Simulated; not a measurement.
**SiO$_{2}$: opening a crack plane**

SiO$_{2}$, P3_121, a = 4.925 Å, c = 5.417 Å. The program: r2SCAN, PAW, 500 eV, Γ-centred 5×5×2 mesh on 18 atoms, Gaussian smearing 0.05 eV; no spin polarisation. One cut on (001) per cell of 18 atoms is opened rigidly by x, between planes of Si and O that stand 0.64 Å apart; y is the energy per area (21.006 Å², 1 eV/Å² = 16.02 J/m²).

| x (Å) | y (J/m²) |
| --- | --- |
| 0.00 | 0.000 |
| 0.25 | 0.613 |
| 0.50 | ? |
| 0.75 | 3.789 |
| 1.00 | 5.484 |
| 1.50 | 7.742 |
| 2.00 | 8.373 |
| 3.00 | 8.622 |
| 4.50 | 8.707 |
| 6.00 | 8.738 |

Question: Fit the universal binding curve y = W[1 − (1 + x/l) e^(−x/l)] to the other rows, give the peak stress, and predict the missing value.

Answer: Least squares gives W = 8.85 J/m² and l = 0.475 Å. The stress dy/dx peaks at x = l with W/(e l) = 68.5 GPa, for rigid faces. At x = 0.50: x/l = 1.053, y = 2.510 J/m². The run gave 2.046 J/m², so the fit is 0.464 J/m² too high, within twice the rms miss on the fitted rows (0.247 J/m²).

Cost: 12 runs of about 27 core-minutes in all, on Arm Neoverse V1 (shared hosts).